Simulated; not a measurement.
LaGe

Level of theory: DFT, PBE, scalar-relativistic, no spin polarisation; plane waves to 420 eV with PAW datasets, Γ-centred 8×8×4 mesh, 0.05 eV Gaussian smearing. The datasets are the program's generated set soft_2.

```xyz
8
Lattice="2.2937 -6.9488 0.0000 2.2937 6.9488 0.0000 0.0000 0.0000 6.7806" Properties=species:S:1:pos:R:3 pbc="T T T"
La    2.2937   -6.2954    5.0854
La    2.2937    6.2954    1.6951
La    2.2937   -3.8117    1.6951
La    2.2937    3.8117    5.0854
Ge    2.2937   -1.3750    3.7602
Ge    2.2937    1.3750    0.3699
Ge    2.2937    1.3750    3.0203
Ge    2.2937   -1.3750    6.4106
```

The chain of runs began from a cell as deposited in COD, expanded in volume.

Cell and atoms are those of this level's equilibrium.

The cell has space group Cmcm (read at 0.01 Å). In it the stress is 0.02, 0.00, -0.03, 0.00, 0.00, 0.00 GPa and the largest force component 0.005 eV/Å. Each change below starts from this cell, without further relaxation. Stress is in GPa, positive in compression, in the order xx, yy, zz, yz, xz, xy; energies are counted from the cell above and are free energies with the smearing's entropy, which match forces and stress in a metal.

Q: One atom was moved along a Cartesian axis, and these forces appeared. Which atom, and about how far?
| atom | Fx (eV/Å) | Fy | Fz |
| --- | --- | --- | --- |
| La1 | 0.000 | -0.589 | 0.000 |
| La2 | 0.000 | 0.052 | 0.000 |
| La3 | 0.000 | 0.086 | 0.000 |
| La4 | 0.000 | 0.220 | 0.000 |
| Ge5 | 0.000 | 0.100 | 0.051 |
| Ge6 | 0.000 | 0.016 | 0.042 |
| Ge7 | 0.000 | 0.016 | -0.042 |
| Ge8 | 0.000 | 0.100 | -0.051 |

A: Atom 1 (La) is moved by 0.12 Å along y; the energy changes by 36.0 meV per cell.

Q: One atom was moved along a Cartesian axis, and these forces appeared. Which atom, and about how far?
```tsv
atom	Fx (eV/Å)	Fy	Fz
La1	0.039	0.009	-0.003
La2	0.085	-0.003	0.006
La3	0.012	-0.001	0.000
La4	0.098	-0.005	-0.004
Ge5	-0.008	-0.003	0.005
Ge6	0.022	0.003	0.004
Ge7	-0.002	0.002	-0.004
Ge8	-0.246	-0.003	-0.004
```

A: Atom 8 (Ge) is moved by 0.05 Å along x; the energy changes by 6.2 meV per cell.

Q: What stress follows from an engineering strain of 1 % in xy, atoms carried along?

A: 0.03, 0.00, -0.03, 0.00, 0.00, -0.48 GPa; the energy changes by 3.2 meV per cell.
```tsv
atom	Fx (eV/Å)	Fy	Fz
La1	0.001	0.006	0.000
La2	-0.001	-0.006	0.000
La3	-0.042	0.001	0.000
La4	0.042	-0.001	0.000
Ge5	0.011	-0.003	0.003
Ge6	-0.011	0.003	0.003
Ge7	-0.011	0.003	-0.003
Ge8	0.011	-0.003	-0.003
```
The change of the stress over the strain gives a clamped-atom stiffness of about 48 GPa for this component.
In a harmonic crystal the energy would rise by V(½Cε² − σ₀ε), with σ₀ the stress of the unstrained cell, = 3.2 meV, which matches.

Q: A single strain component, atoms carried along, gave the stress -1.10, -0.43, -0.48, 0.00, 0.00, 0.00. Which component, and about how large?

A: An engineering strain of 1 % in xx; the energy changes by 7.4 meV per cell.

Q: All atoms and the cell are disturbed at random:
```xyz
8
Lattice="2.2786 -7.1121 -0.0344 2.2703 7.1094 -0.0046 -0.0577 0.0145 6.7754" Properties=species:S:1:pos:R:3 pbc="T T T"
La    2.2574   -6.4129    5.0712
La    2.2074    6.4450    1.6696
La    2.2333   -3.8524    1.6475
La    2.2408    3.8862    5.0513
Ge    2.2157   -1.3481    3.7293
Ge    2.3221    1.3893    0.3490
Ge    2.2485    1.3628    3.0373
Ge    2.2396   -1.4228    6.3905
```
Give the energy change, the stress and the forces.

A: 92.9 meV per cell; stress 0.01, -1.76, -0.43, 0.02, 0.97, 0.12 GPa.
```tsv
atom	Fx (eV/Å)	Fy	Fz
La1	-0.051	-0.221	-0.046
La2	0.310	0.127	0.121
La3	0.228	-0.258	0.120
La4	-0.092	0.133	0.019
Ge5	0.075	-0.195	0.099
Ge6	-0.270	0.169	0.185
Ge7	-0.070	0.249	-0.282
Ge8	-0.131	-0.004	-0.216
```

Q: All atoms and the cell are disturbed at random:
```
CELL_PARAMETERS angstrom
2.34433 -6.94301 0.04826
2.30450 6.92986 -0.08798
-0.05870 -0.06647 6.72379
ATOMIC_POSITIONS crystal
La 0.95652 0.03970 0.75598
La 0.07073 0.97356 0.25680
La 0.79808 0.21933 0.24981
La 0.22955 0.80840 0.74351
Ge 0.56751 0.39073 0.54772
Ge 0.37114 0.57961 0.07509
Ge 0.39412 0.57360 0.43825
Ge 0.61234 0.41508 0.93285
```
Give the energy change, the stress and the forces.

A: 801.6 meV per cell; stress 2.00, 2.15, 2.43, 1.03, 1.13, 0.41 GPa.
```tsv
atom	Fx (eV/Å)	Fy	Fz
La1	-0.136	0.891	0.107
La2	-1.099	-0.405	-0.784
La3	-0.744	1.282	0.285
La4	-0.617	-1.193	-0.004
Ge5	0.965	-0.812	0.033
Ge6	0.928	-0.548	-1.476
Ge7	0.662	0.673	1.168
Ge8	0.042	0.112	0.672
```

These numbers lack spin–orbit coupling.

Timing: 7 timed runs behind this (PBE single point; inputs of 8 atoms) took 15 to 62 s of wall time each (median 37 s), on 4 threads of Intel Xeon Platinum 8488C (Sapphire Rapids). Launch command: `dft run input.yaml --threads 4 --pin off --max-ram 8192MiB --backend cpu --events-out ev --progress --plain --runs-dir out`. The hosts were shared, and the program was a development build.
